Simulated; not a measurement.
## What moves the pressure of Sn?

```yaml
crystal:
  lattice:
    - [-2.02919, 2.02919, 1.66076]
    - [2.02919, -2.02919, 1.66076]
    - [2.02919, 2.02919, -1.66076]
  atoms:
    - { symbol: Sn, position: [0.00000, 0.00000, 0.00000] }
```

The cell is the one relaxed in the Materials Project (mp-55), not relaxed further here; entries there can be hypothetical.

Theory: DFT, PBE, all-electron LAPW, scalar-relativistic.

Numerical set-up: a Γ-centred 16×16×16 k mesh, Fermi–Dirac smearing of 0.05 eV, basis error target 1 meV/atom, no spin polarisation.

Spin–orbit coupling is off unless a change turns it on.

In this reference run the pressure is 1.0 GPa (positive in compression). Each change below is made alone, on the same k mesh, with fractional coordinates held unless an atom is moved; x, y and z are the Cartesian axes.

Q: Order the changes by the shift of the pressure, most negative first.
A. functional r2scan
B. functional lda
C. spin-orbit coupling on
D. volume scaled by 0.97
E. functional pbesol

A: B (-4.1 GPa), E (-2.8 GPa), A (-1.3 GPa), C (0.0 GPa), D (+1.7 GPa).

Cost: 6 timed runs behind this needed 14 s to 1.8 min of wall time each (median 23 s), on one thread (processor not recorded). Launch command of the longest: `dft run input.yaml --threads 1 --pin off --max-ram 2048MiB --backend cpu --events-out ev --progress --plain --runs-dir out`. The program was a development build.
